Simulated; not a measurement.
## Fe: band structure with LDA

Fe:

```
CELL_PARAMETERS angstrom
2.41537 0.00000 0.00000
1.20126 2.35867 0.00000
0.00726 -0.00016 4.27309
ATOMIC_POSITIONS crystal
Fe 0.13700 0.22948 0.25000
Fe 0.86300 0.77052 0.75000
```

This isn't the form of Fe at room conditions, which is bcc.

```
Program             : unnamed code
Task                : band structure
Functional          : LDA
Potentials or basis : all-electron LAPW, scalar-relativistic
Cutoff              : 327 eV (chosen from the basis error)
Basis error allowed : 0.001 eV/atom
k mesh              : 12 × 11 × 6
Occupations         : fermi-dirac, width 0.05 eV
Spin                : collinear spin, ferromagnetic start
Starting moments    : [3.0, 3.0] μB
```

| Quantity | Value |
| --- | --- |
| Pressure | -20.3 GPa |
| Largest force | 0.082 eV/Å |
| Band gap along the path | none (metal or under the smearing width) |
| Net moment | 4.86 μB per cell |
| Absolute moment | 4.97 μB per cell |
| Site moments | Fe +2.45 μB |

Forces in eV/Å, atoms in the order of the input:
```
Fe   0.031 -0.076  0.000
Fe  -0.031  0.076  0.000
```

Stress tensor (GPa, compression positive):
```
-21.01  -0.10   0.07
 -0.10 -20.42   0.00
  0.07   0.00 -19.38
```

Levels at the corners of the path, in eV from the Fermi level:
Spin up:
```
point  band 18  band 19  band 20  band 21  band 22  band 23
    X    -0.22     1.59     1.91     9.20     9.71     9.98
    Γ    -0.82    -0.44    -0.29     5.67    17.88    22.08
    Y    -1.09    -0.67    -0.67    13.23    13.23    20.27
```
Spin down:
```
point  band 10  band 11  band 12  band 13  band 14  band 15  band 16  band 17  band 18  band 19
    X    -3.00    -1.95    -1.70    -1.21    -0.62     0.61     2.09     2.34     2.36     3.48
    Γ    -3.47    -0.86    -0.85    -0.03     0.23     0.28     0.75     0.81     1.56     1.81
    Y    -5.88    -0.99    -0.99    -0.53    -0.53     0.53     0.53     1.26     1.26     1.97
```

Run time: 80 s on 2 threads of Arm Neoverse V2, on a shared host, peak memory 1.3 GiB.
